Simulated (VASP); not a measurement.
**TaC: single point with PBE+D4**

Crystal: TaC.

```xyz
2
Lattice="0.0000 2.2230 2.2230 2.2230 0.0000 2.2230 2.2230 2.2230 0.0000" Properties=species:S:1:pos:R:3 pbc="T T T"
Ta    0.0000    0.0000    0.0000
C     2.2230    2.2230    2.2230
```

```json
{
 "Program": "VASP 6.6.1",
 "Task": "single point",
 "Functional": "PBE",
 "Dispersion": "D4",
 "Potentials or basis": "VASP PAW PBE potentials, release 64 (Ta_pv, C_h)",
 "Cutoff": "900 eV",
 "k mesh": "10 × 10 × 10",
 "Occupations": "fermi-dirac, width 0.1 eV",
 "Spin": "no spin polarisation",
 "Further INCAR settings": "ALGO = Normal; EDIFF = 1.00e-06; NBANDS = 14"
}
```

| Quantity | Value |
| --- | --- |
| Pressure | 2.9 GPa |
| Band gap on the k mesh | none (metal or under the smearing width) |
| Dispersion energy per atom | -0.299 eV |

Levels at points of the mesh, in eV from the Fermi level:
```
           k point  band 6  band 7  band 8  band 9  band 10  band 11
(0.00, 0.00, 0.00)   -1.32   -1.32   -0.47   -0.47    -0.47     0.68
(0.50, 0.00, 0.00)   -5.50   -5.50    2.77    2.77     3.76     5.44
(0.50, 0.50, 0.00)   -4.56   -1.75   -1.75    2.66     4.16     4.16
```

Run time: 14 s on 1 thread of Intel(R) Xeon(R) 6975P-C (Granite Rapids) (shared host), peak memory 0.2 GiB.

Caveat: the cutoff is under 1.25 times the usual one of these potentials, so pressure, stress and relaxed cells hold a basis-set (Pulay) error; pairwise dispersion overbinds metals, which lowers pressure and volume. The run has no spin-orbit coupling, so splittings on Ta are missing.
